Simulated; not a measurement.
Ac:

```
Ac
1.0
     0.00000    2.65550    2.65550
     2.65550    0.00000    2.65550
     2.65550    2.65550    0.00000
Ac
1
Direct
  0.00000 0.00000 0.00000
```

Base run:

| Property | Result |
| --- | --- |
| Program | unnamed code |
| Functional | LDA |
| Potentials or basis | built-in PAW earlier set |
| Cutoff | 590 eV (not typed: the program's choice for these potentials) |
| k mesh | 9 × 9 × 9 |
| Occupations | fermi-dirac, width 0.05 eV |
| Spin | no spin polarisation |

Its results: band gap on the k mesh none (metal or under the smearing width); pressure 2.7 GPa.

Task: The run is repeated on the same cell with these changes: functional from LDA to PBE. What comes out?

Result: Band gap on the k mesh none (metal or under the smearing width); pressure 6.3 GPa.

PBE binds less tightly than LDA, so the same cell stands under more pressure.

Caveats: spin-orbit coupling is left out, which moves the levels of the heavy elements; the PAW data sets come from PBE, with cores solved anew for the run's functional, which leaves a small shift of forces and pressure (some runs).

Wall times: PBE single point, 1.5 s; LDA band structure, 3.5 s. They ran on 2 threads of Arm Neoverse V1. The times give a sense of scale, and aren't a controlled comparison. The hosts were shared, so the times are rough. The program was a development build.
